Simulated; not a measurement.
# SCF log, FeSe

We look at FeSe: the coordinates of a database entry, unrelaxed (space group P4/nmm), with 4 atoms per cell. Forces or pressure are large there, so the entry is far from the computed equilibrium and may be faulty or of a sample under other conditions, or the chosen U doesn't suit it. Source: COD entry 1010298; it may be a high-temperature, high-pressure or metastable form.

All numbers below come from an electronic-structure code, DFT, PBE+U, PAW, plane waves, scalar-relativistic.

Input file:

```yaml
crystal:
  lattice:
    - [3.765, 0.0, 0.0]
    - [0.0, 3.765, 0.0]
    - [0.0, 0.0, 5.518]
  atoms:
    - { symbol: Fe, position: [0.0, 0.0, 0.0], spin: 4.0 }
    - { symbol: Fe, position: [0.5, 0.5, 0.0], spin: 4.0 }
    - { symbol: Se, position: [0.0, 0.5, 0.26] }
    - { symbol: Se, position: [0.5, 0.0, 0.74] }
magnetization:
  spin_polarized: true
hamiltonian:
  xc: pbe
  pseudopotentials: { kind: paw }
  hubbard: { sites: [{ species: Fe, l: d, u_eff: 5.3 }] }
basis:
  ecutwfc: 420
kpoints:
  mp_grid: { grid: [5, 5, 4] }
scf:
  occupations: { method: fermi_dirac, width: 0.03 }
  lower_state_search: "off"
output:
  forces: true
  stress: true
```

Output (shortened):

```
Fe: projections on atomic orbitals take those of the free atom [Ne] 3s2 3p6 3d6 4s2, of charge +0.00 (hamiltonian.pseudopotentials.projection_atoms); the dataset's partial waves leave at most 1.1e-6 of an orbital's norm unspanned inside its sphere
Se: projections on atomic orbitals take those of the free atom [Ar] 3d10 4s2 4p4, of charge +0.00 (hamiltonian.pseudopotentials.projection_atoms); the dataset's partial waves leave at most 2.3e-6 of an orbital's norm unspanned inside its sphere
Pseudopotentials: kind: paw
Pseudopotential: Fe, paw, valence charge 16, recommended cutoff 420 eV (normal), Fe.paw
Pseudopotential: Se, paw, valence charge 16, recommended cutoff 420 eV (normal), Se.paw
Functional definition: PBE
Crystal: 4 atoms, lattice volume = 78.219 Å³
Basis set: ecut = 420 eV, 1507 PW (Γ), exchange–correlation on 54×54×80 points (8 copies of the dense FFT grid, shifted against one another)
Bands: 44, of which v1, the nominal top of the filled ones, is band 32 counted from 1 (31 counted from 0)
Symmetry: 16 space group operations
Space group: P4/nmm (ITA 129), of the structure as read, at distance tolerance 4.3e-5 Å
Magnetic group: BNS 129.411 (UNI 1071), of the structure as read, at distance tolerance 4.3e-5 Å
k-points: 18 of 100
Non-local potential: Fe, projectors of the file, l = 0: 3, l = 1: 2, l = 2: 3, l = 3: 1
Non-local potential: Se, projectors of the file, l = 0: 2, l = 1: 2, l = 2: 3, l = 3: 1
Initial density: superposition of atomic densities (chi_scale 0.1, normalization cell)
Starting moments: Σ|m| = 8 μB on 2 of 4 sites
Initial wavefunctions: pseudopotential atomic-orbital guess
Functional: x = pbe(κ = 0.804, μ = 0.2195149727645171), c = pbe(β = 0.06672455060314922)
iter 1 solved again at ethr=1.74e-3 eV; its pass at ethr=3.10e-3 eV (dr2=1.11e0 eV) is discarded
SCF iter   1: F=—  HF=-19892.613634 eV  |F-HF|=—  |Δ(HF+E_count)|=         —  Δρ=2.49e-2 (↑1.71e-2 ↓2.49e-2)  dr2=1.13e0  dr2_m=1.21e-1  M=7.949 μB ∫|m|=7.988 μB  β_m=0.30  ethr=1.74e-3  ⟨swp⟩=1.1  Hψ=8063  notcnv=0
Mixer restart at iter 1: flushing history
preconditioner: auto → Kerker (q_TF=auto, 2.639 Å⁻¹)  [metal: Δε(μ)=0.051 eV  Ē_g=11.516 eV  σ=0.030 eV  W_gap=0.35  n_scr=28 (ndim 8)  ℏωp=22.2 eV  f_vac=0.067  D(μ)=2.51/eV (n_scr^D=20)]
spin=Collinear: Kerker preconditioning applied to the charge; magnetization (m = ρ↑ − ρ↓) channel mixes plain (no charge-response kernel on spin).
spin-set hold released at iteration 1 (the charge has settled, or the pull on large starting moments outlasts its swing): the magnetisation degrees of freedom join the quasi-Newton model from the next iteration; the mixer history was flushed
SCF iter   2: F=—  HF=-19892.844681 eV  |F-HF|=—  |Δ(HF+E_count)|=   2.31e-1  Δρ=2.05e-2 (↑1.26e-2 ↓2.05e-2)  dr2=7.75e-1  dr2_m=8.17e-2  M=7.874 μB ∫|m|=7.916 μB  β_m=0.62  ethr=1.74e-3  ⟨swp⟩=2.0  Hψ=1833  notcnv=0
SCF iter   3: F=—  HF=-19893.579306 eV  |F-HF|=—  |Δ(HF+E_count)|=   7.35e-1  Δρ=1.72e-2 (↑8.29e-3 ↓1.72e-2)  dr2=2.19e-1  dr2_m=6.93e-2  M=7.635 μB ∫|m|=7.680 μB  β_m=0.82  ethr=1.21e-3  ⟨swp⟩=3.2  Hψ=2792  notcnv=0  defer=134
SCF iter   4: F=—  HF=-19893.968396 eV  |F-HF|=—  |Δ(HF+E_count)|=   3.89e-1  Δρ=1.90e-2 (↑2.95e-3 ↓1.90e-2)  dr2=2.48e-1  dr2_m=6.21e-2  M=7.429 μB ∫|m|=7.458 μB  β_m=0.53  ethr=3.43e-4  ⟨swp⟩=3.5  Hψ=3342  notcnv=0  defer=178
SCF iter   5: F=—  HF=-19894.165538 eV  |F-HF|=—  |Δ(HF+E_count)|=   1.97e-1  Δρ=1.25e-2 (↑5.39e-3 ↓1.25e-2)  dr2=2.07e-1  dr2_m=1.50e-2  M=7.637 μB ∫|m|=7.653 μB  β_m=0.69  ethr=3.43e-4  ⟨swp⟩=3.0  Hψ=3068  notcnv=0  defer=173
SCF iter   6: F=—  HF=-19894.158913 eV  |F-HF|=—  |Δ(HF+E_count)|=   6.62e-3  Δρ=9.00e-3 (↑3.06e-3 ↓9.00e-3)  dr2=1.10e-1  dr2_m=9.39e-3  M=7.649 μB ∫|m|=7.664 μB  β_m=0.79  ethr=3.23e-4  ⟨swp⟩=2.1  Hψ=2073  notcnv=0  defer=173
SCF iter   7: F=—  HF=-19894.140054 eV  |F-HF|=—  |Δ(HF+E_count)|=   1.89e-2  Δρ=2.71e-3 (↑9.02e-4 ↓2.71e-3)  dr2=8.35e-3  dr2_m=9.85e-4  M=7.631 μB ∫|m|=7.646 μB  β_m=0.90  ethr=1.73e-4  ⟨swp⟩=2.7  Hψ=2116  notcnv=0  defer=173
SCF iter   8: F=—  HF=-19894.141661 eV  |F-HF|=—  |Δ(HF+E_count)|=   1.61e-3  Δρ=5.45e-4 (↑2.40e-4 ↓5.45e-4)  dr2=3.47e-4  dr2_m=3.74e-5  M=7.636 μB ∫|m|=7.651 μB  β_m=0.95  ethr=1.30e-5  ⟨swp⟩=2.0  Hψ=2573  notcnv=0  defer=177
SCF iter   9: F=—  HF=-19894.141708 eV  |F-HF|=—  |Δ(HF+E_count)|=   4.75e-5  Δρ=1.77e-4 (↑9.57e-5 ↓1.77e-4)  dr2=4.58e-5  dr2_m=4.30e-6  M=7.636 μB ∫|m|=7.651 μB  β_m=0.97  ethr=5.43e-7  ⟨swp⟩=2.3  Hψ=2490  notcnv=0  defer=177
SCF iter  10: F=—  HF=-19894.141777 eV  |F-HF|=—  |Δ(HF+E_count)|=   6.87e-5  Δρ=5.51e-5 (↑4.08e-5 ↓5.51e-5)  dr2=9.75e-6  dr2_m=1.93e-7  M=7.635 μB ∫|m|=7.650 μB  β_m=0.99  ethr=7.16e-8  ⟨swp⟩=2.0  Hψ=1866  notcnv=0  defer=177
SCF iter  11: F=—  HF=-19894.141791 eV  |F-HF|=—  |Δ(HF+E_count)|=   1.44e-5  Δρ=4.10e-5 (↑1.67e-5 ↓4.10e-5)  dr2=3.01e-6  dr2_m=1.46e-7  M=7.635 μB ∫|m|=7.650 μB  β_m=0.99  ethr=1.52e-8  ⟨swp⟩=2.0  Hψ=1910  notcnv=0  defer=177
SCF iter  12: F=-19894.141792 eV  HF=-19894.141792 eV  |F-HF|=2.93e-8  |Δ(HF+E_count)|=   4.53e-7  Δρ=3.64e-6 (↑2.85e-6 ↓3.64e-6)  dr2=2.80e-8  dr2_m=2.85e-9  M=7.635 μB ∫|m|=7.650 μB  ethr=1.56e-10  ⟨swp⟩=3.2  Hψ=5868  notcnv=0
the last iteration of the SCF fills more bands at one k-point than at another: 34 at σ=↑ k=0 and 36 at σ=↑ k=2; 28 at σ=↓ k=0 and 30 at σ=↓ k=15 (a band counts as filled where it holds over half of its capacity, the bands of one level by their mean; [...]
SCF 1 converged in 12 iterations: F = -19894.141792 eV  dr2 = 2.80e-8
  greatest PAW one-centre occupation: 1.004 electrons in one spin orbital (limit 2), on the Fe atom at site 1 (counted from 0), in its partial waves of l = 1
SCF converged after 12 iterations
Magnetization: 7.6349 μB (35.8175 up, 28.1825 down)
Absolute magnetization: 7.6404 μB (∫|ρ↑−ρ↓|, with the PAW one-centre terms)
Spin contamination: 0.0958 ħ² per cell (⟨S²⟩ above its minimum at these occupations)
Per-site moments (μB) at R_I (Å): [(3.3430, 0.9763), (3.3430, 0.9763), (0.0970, 0.9763), (0.0970, 0.9763)]
Free energy (F): -19894.141792 eV
Harris-Foulkes:  -19894.141792 eV  (|F-HF|=2.93e-8)
Internal energy: -19894.139546 eV  (E = F + TS)
E sigma→0 (E₀):  -19894.140669 eV
Entropy (-TS):   -0.002246 eV (-0.561 meV/atom)
Fermi energy:    10.773009 eV
--- Per-component energies (eV) ---
  E_band       = -1430.147655
  E_kinetic    = 933.788572
  E_local      = -11713.990254  (includes V_loc(G=0)·N_el)
  E_nonlocal   = -735.435023
  E_hartree    = 5390.703889
  E_xc         = -443.645100
  E_vxc        = -499.080147  (∫ρ·V_xc dr)
  E_hubbard    = 2.928342  (on-site DFT+U / exact-exchange correction)
  E_vhub       = -28.213868  (the Hubbard potential's part of the band-sum identity)
  E_paw        = -6562.363613  (= ΣΔE_a)
  E_vpaw       = -168.622537  (= ΣTr[D̂ρ^β])
  E_aug_tail   = 0.000591  (compensation charges beyond the density's cutoff)
  E_ewald      = -6766.126949
  E_smearing   = -0.002246  (= −TS)
  E_closure    = -0.000000  (closes the sum)
  Σ components = -19894.141792   (vs F -19894.141792, Δ=0.00e0)
--- Forces (eV/Å), atoms counted from 1 ---
  atom   1  Fe     0.00000000     0.00000000     0.00000000
  atom   2  Fe     0.00000000     0.00000000     0.00000000
  atom   3  Se     0.00000000     0.00000000     3.26115880
  atom   4  Se    -0.00000000     0.00000000    -3.26115880
  max |Σ_I F_I| component: 4.44e-16 eV/Å
--- Stress (GPa, compression-positive) ---
       26.035977       0.000000       0.000000
        0.000000      26.035977       0.000000
        0.000000       0.000000      21.963662
  P = ⅓ Tr σ = 24.6785 GPa (246.785 kbar)
```

Among 16 converged runs of this cell from various starts and settings, this end is 135 meV/atom above the lowest found (antiferromagnetic, site moments Fe1 3.14, Fe2 -3.14 μB, total 0.00 μB per cell, a gap of 1.87 eV on the k-mesh).

A static U favours moments and orbital order; the result depends on U and need not be the measured state.

The run took 5.9 s on 2 threads of Arm Neoverse V2 (shared host), peak memory 0.45 GiB.
